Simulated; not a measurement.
## ZrOs: course of a relaxation

Theory: DFT PBE, scalar-relativistic, plane waves, PAW. (420 eV cutoff, 12×12×12 k-mesh, Gaussian smearing of 0.10 eV, no spin polarisation)

What was changed: biaxial strain in the a-b plane, c and atoms relaxed: +3.0 %.

Spin–orbit coupling is left out, which can shift energies with elements as heavy as these.

Input:

```yaml
crystal:
  lattice:
    - [3.3806972432, 0.0, 0.0]
    - [0.0, 3.3806972432, 0.0]
    - [0.0, 0.0, 3.2231501873]
  atoms:
    - { symbol: Zr, position: [0.5, 0.5, 0.5] }
    - { symbol: Os, position: [0.0, 0.0, 0.0] }
basis:
  ecutwfc: 420
kpoints:
  mp_grid: { grid: [12, 12, 12] }
hamiltonian:
  xc: pbe
scf:
  occupations: { method: gaussian, width: 0.1 }
output:
  forces: true
  stress: true
  eigenvalues: true
relax:
  adjacent_minimum: "off"
  f_tol: 0.008
  max_steps: 40
  cell: { stress_tol: 0.05, fix: [a, b, gamma] }
```

F is the free energy. Steps run on the plane waves of an earlier cell, but the last one, and at times one on the way, on a freshly chosen basis, so a repeated geometry can differ a little in energy. The held parts of the cell keep their stress, so P needn't end at zero.

Steps:

```csv
step,F − F(1) (eV),largest force component (eV/Å),V (Å³/atom),P (GPa)
1,0.0000,0.000,18.419,-7.74
2,0.0001,0.000,18.449,-8.03
3,0.0000,0.000,18.426,-7.81
4,0.0000,0.000,18.426,-7.81
```

Relaxed structure:

```xyz
2
Lattice="3.3807 0.0000 0.0000 0.0000 3.3807 0.0000 0.0000 0.0000 3.2245" Properties=species:S:1:pos:R:3 pbc="T T T"
Zr    1.6903    1.6903    1.6122
Os    0.0000    0.0000    0.0000
```

It takes space group P4/mmm (No. 123, tetragonal). The conventional cell has a = 3.381 Å, b = 3.381 Å, c = 3.224 Å, α = 90.00°, β = 90.00°, γ = 90.00°. Around Zr (site symmetry 4/mmm) lie 8 Os at 2.88 Å and 2 Zr at 3.22 Å. Os (site symmetry 4/mmm) is surrounded by 8 Zr at 2.88 Å and 2 Os at 3.22 Å.

The run converged. The run took roughly 19 core-seconds.